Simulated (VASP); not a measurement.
# Excitons by G0W0 and the Bethe-Salpeter equation: no orbital derivatives for the transition dipoles

LOPTICS writes the orbitals' derivatives to WAVEDER, and the transition dipoles are built from them.

Each of these inputs has this fault, where another one for the same material works.

| Material | What happens |
|---|---|
| GaP, F-43m (no. 216) | stops |
| CaO, Fm-3m (no. 225) | stops |
| BAs, F-43m (no. 216) | stops |
| KF, Pm-3m (no. 221) | stops |
| SiC, F-43m (no. 216) | stops |
| GaAs, F-43m (no. 216) | stops |
| ZrSe₂, P-3m1 (no. 164) | stops |
| KCl, Fm-3m (no. 225) | stops |

VASP's message: «WAVEDER is missing or contains insufficient number of bands for this calculation, which will result in incorrect transitions and dielectric function. You should redo the groundstate calculation with LOPTICS = .TRUE. If you wish to proceed anyway, you can set IDIOT = 0».

The input for GaP that works:

INCAR.step1:
```
SYSTEM = GaP
PREC     = Accurate       ! precision mode
ENCUT    = 410            ! plane-wave cutoff, eV
ISMEAR   = 0              ! smearing method
SIGMA    = 0.02           ! smearing width, eV
EDIFF    = 1E-8           ! SCF threshold, eV
LASPH    = .TRUE.         ! aspherical terms in the spheres
KPAR     = 4            
LWAVE    = .TRUE.         ! write WAVECAR
LCHARG   = .FALSE.        ! write CHGCAR
```

INCAR.step2, as INCAR.step1 but for:
```
- EDIFF = 1E-8
+ EDIFF = 1E-7
+ ALGO = Exact
+ NELM = 1
+ LOPTICS = .TRUE.
+ ISTART = 1
+ NBANDS = 69
+ NEDOS = 2000
```

INCAR.step3, as INCAR.step2 but for:
```
- EDIFF = 1E-7
- ALGO = Exact
- NELM = 1
- LOPTICS = .TRUE.
- NEDOS = 2000
+ ALGO = EVGW0
+ NELMGW = 1
+ ENCUTGW = 120
+ NOMEGA = 96
+ OMEGAMAX = 20
+ NBANDSGW = 25
+ PRECFOCK = Fast
```

INCAR.step4:
```
SYSTEM = GaP
PREC     = Accurate       ! precision mode
ENCUT    = 410            ! plane-wave cutoff, eV
ISMEAR   = 0              ! smearing method
SIGMA    = 0.02           ! smearing width, eV
LASPH    = .TRUE.         ! aspherical terms in the spheres
KPAR     = 4            
LWAVE    = .FALSE.        ! write WAVECAR
LCHARG   = .FALSE.        ! write CHGCAR
ALGO     = BSE            ! electronic algorithm
NBANDS   = 69             ! bands
NBANDSO  = 3            
NBANDSV  = 4            
IBSE     = 2            
NBSEEIG  = 4            
ENCUTGW  = 120            ! cutoff of the response function
PRECFOCK = Normal       
ANTIRES  = 0            
OMEGAMAX = 25           
CSHIFT   = 0.15         
NOMEGA   = 1000           ! frequency points
ISTART   = 1             
```

KPOINTS:
```
Automatic mesh
0
Gamma
  4 4 4
  0 0 0
```

POSCAR:
```
GaP
1.0
    0.0000000000      2.7252500000      2.7252500000
    2.7252500000      0.0000000000      2.7252500000
    2.7252500000      2.7252500000      0.0000000000
Ga P
1 1
Direct
    0.0000000000      0.0000000000      0.0000000000
    0.7500000000      0.7500000000      0.7500000000
```

Commands (each step's output is kept before the next begins):
```
cat potpaw_PBE.64/Ga_d_GW/POTCAR potpaw_PBE.64/P_GW/POTCAR > POTCAR
cp INCAR.step1 INCAR
mpirun -np 4 vasp_std > vasp.out
cp INCAR.step2 INCAR
mpirun -np 4 vasp_std > vasp.out
cp INCAR.step3 INCAR
mpirun -np 4 vasp_std > vasp.out
cp INCAR.step4 INCAR
mpirun -np 4 vasp_std > vasp.out
```

Changes against the working input:
```
(step 2)
- LOPTICS = True
```
